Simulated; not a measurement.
A first try at a scan of one input key of CuSe, space group P4/nmm, using the program, Python API.

Notebook, run cell by cell (the value of a cell's last expression is shown):

In [1]:
```python
import dft as az
```

In [2]:
```python
SETTINGS = {
    "kmesh": (5, 5, 4),
    "functional": "PBEsol",
}
```

In [3]:
```python
system = (
    az.Lattice.from_parameters(3.77458, 3.77458, 5.438343, alpha=90, beta=90, gamma=90)
    .space_group(129, hermann_mauguin="P4/nmm", origin_choice=1)
    .atom("Cu", (0.0, 0.0, 0.0))
    .atom("Se", (0.5, 0.0, 0.722996))
)
```

In [4]:
```python
[site.symbol for site in system.resolved().sites]
```
Out [4]:
```text
['Cu', 'Cu', 'Se', 'Se']
```

In [5]:
```python
setup = (
    system.calculation()
    .kpoints(*SETTINGS["kmesh"], center="gamma")
    .functional(SETTINGS["functional"])
    .occupations(az.OccupationsMethod.FIXED)
    .band_table()
)
typed = setup.input()
rows = []
for value in [2, 6, 12]:
    edited = typed.set(az.key.scf.n_extra_bands, value)
    report = az.Session.from_dict(edited).plan().execute().report
    rows.append((value, report["free_energy_ev"], report["n_iterations"], len(report["eigenvalues_ev"][0]) if "eigenvalues_ev" in report else 0))
for row in rows:
    print("; ".join(f"{name} = {round(v, 4) if isinstance(v, float) else v}" for name, v in zip(["extra bands", "F eV", "iterations", "bands listed"], row)))
```
```text
DeckWarning: basis.ecutwfc = 420 eV, auto-derived from the records' recommended cutoffs: set by Cu (normal level)
RunWarning: iter 1: σ=0 fill of 35 bands saw a band overlap (occupied 10.8680 eV > unoccupied 8.5815 eV) — on an unconverged iterate often a transient of an unconverged empty band; one that stands at the close is told there (band_overlap_at_count); if the run [...]
RunWarning: a fill by count may have filled part of one level: at k-index 0 the highest filled band, 10.761741 eV, and the lowest empty band, 10.761741 eV, stand 1.776e-15 eV apart, within the solve's uncertainty, 3.162e-4 eV. If they are one level, whatever [...]
RunWarning: the bands overlap at the fill by count (35 filled at each k-point of a channel): the highest filled level, 10.761741 eV at k-index 0, stands 2.4488 eV over the lowest empty one, 8.312924 eV at k-index 15, so that a fill of the lowest levels lies [...]
extra bands = 2; F eV = -24025.6759; iterations = 9; bands listed = 37
extra bands = 6; F eV = -24025.6759; iterations = 9; bands listed = 41
extra bands = 12; F eV = -24025.6759; iterations = 8; bands listed = 47
```

No error stopped it. What is wrong with the input all the same?

The fault: fixed occupations, though the bands overlap at this level of theory. The change:

```diff
--- before
+++ after
@@
     "functional": "PBEsol",
+    "filling": "fermi_dirac",
+    "width_ev": 0.05,
 }
@@
     .functional(SETTINGS["functional"])
-    .occupations(az.OccupationsMethod.FIXED)
+    .occupations(SETTINGS["filling"], width=SETTINGS["width_ev"])
     .band_table()
```

Notebook, run cell by cell (the value of a cell's last expression is shown):

(earlier cells as before)

In [2]:
```python
SETTINGS = {
    "kmesh": (5, 5, 4),
    "functional": "PBEsol",
    "filling": "fermi_dirac",
    "width_ev": 0.05,
}
```

In [3]:
```python
system = (
    az.Lattice.from_parameters(3.77458, 3.77458, 5.438343, alpha=90, beta=90, gamma=90)
    .space_group(129, hermann_mauguin="P4/nmm", origin_choice=1)
    .atom("Cu", (0.0, 0.0, 0.0))
    .atom("Se", (0.5, 0.0, 0.722996))
)
```

In [4]:
```python
[site.symbol for site in system.resolved().sites]
```
Out [4]:
```text
['Cu', 'Cu', 'Se', 'Se']
```

In [5]:
```python
setup = (
    system.calculation()
    .kpoints(*SETTINGS["kmesh"], center="gamma")
    .functional(SETTINGS["functional"])
    .occupations(SETTINGS["filling"], width=SETTINGS["width_ev"])
    .band_table()
)
typed = setup.input()
rows = []
for value in [2, 6, 12]:
    edited = typed.set(az.key.scf.n_extra_bands, value)
    report = az.Session.from_dict(edited).plan().execute().report
    rows.append((value, report["free_energy_ev"], report["n_iterations"], len(report["eigenvalues_ev"][0]) if "eigenvalues_ev" in report else 0))
for row in rows:
    print("; ".join(f"{name} = {round(v, 4) if isinstance(v, float) else v}" for name, v in zip(["extra bands", "F eV", "iterations", "bands listed"], row)))
```
```text
DeckWarning: basis.ecutwfc = 420 eV, auto-derived from the records' recommended cutoffs: set by Cu (normal level)
extra bands = 2; F eV = -24026.2767; iterations = 8; bands listed = 37
extra bands = 6; F eV = -24026.2767; iterations = 8; bands listed = 41
extra bands = 12; F eV = -24026.2767; iterations = 8; bands listed = 47
```

Total energies depend on the potentials; only differences at equal settings carry meaning. A total without «per atom» is that of the cell as typed. The mesh is modest for a metal, so energies can be off by several to tens of meV an atom and pressures by half a GPa or more; differences at equal mesh fare better. The structure comes from a database of computed cells and needn't be a stable or known phase. Warnings are shown shortened and without file and line. Finished in 12 s on 1 thread of Arm Neoverse V1, with other jobs on the host, peak memory 0.43 GiB.

(Lines on the test bed's own set-up are left out of the output.)
